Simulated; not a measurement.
## CuI under compression and expansion

```
Cu I
1.0
     4.31000    0.00000    0.00000
    -2.15500    3.73257    0.00000
     0.00000    0.00000    7.09000
Cu I
2 2
Direct
  0.33333 0.66667 0.00000
  0.66667 0.33333 0.50000
  0.33333 0.66667 0.38500
  0.66667 0.33333 0.88500
```

The geometry is COD entry 9008867, unchecked; take it as a test cell.

No spin–orbit coupling, which matters for the heavy atoms here.

Levels of theory: DFT, LDA, all-electron LAPW, scalar-relativistic; DFT, LDA, PAW with the program's default frozen-core files, scalar-relativistic.

For LAPW: a Γ-centred 10×10×5 k mesh, Fermi–Dirac smearing of 0.05 eV, basis error target 0.5 meV/atom, no spin polarisation. PAW takes a cutoff of 420 eV at this cell (files made with PBE, cores remade for this functional). The runs share mesh, smearing and spin set-up. Plane-wave (PAW) pressures include the program's estimate of the Pulay term.

The cell above is scaled evenly, with fractional coordinates and shape held.

```csv
V/V(cell),V (Å³/atom),"P, LAPW (GPa)","P, PAW (GPa)","gap on the k mesh, LAPW (eV)","free energy over the lowest listed, PAW (meV/atom)"
0.9400,26.804,-2.84,-2.85,1.09,0.0
0.9600,27.374,-3.65,-3.66,1.03,11.6
0.9800,27.945,-4.36,-4.36,0.97,25.9
0.9900,28.230,-4.67,-4.68,0.95,34.0
1.0000,28.515,-4.97,-4.97,0.92,42.6
1.0100,28.800,-5.24,-5.25,0.90,51.7
1.0200,29.085,-5.49,-5.50,0.87,61.2
1.0400,29.655,-5.95,-5.95,0.83,81.6
1.0600,30.226,-6.33,-6.34,0.79,103.5
```

Cost: 18 timed runs behind this (inputs of 4 atoms) took 19 s to 5.3 min of wall time each (median 1.9 min), on one thread of Arm Neoverse V2. Launch command: `dft run input.yaml --threads 1 --pin off --max-ram 4096MiB --backend cpu --events-out ev --progress --plain --runs-dir out`. The hosts were shared with other jobs. The program was a development build.
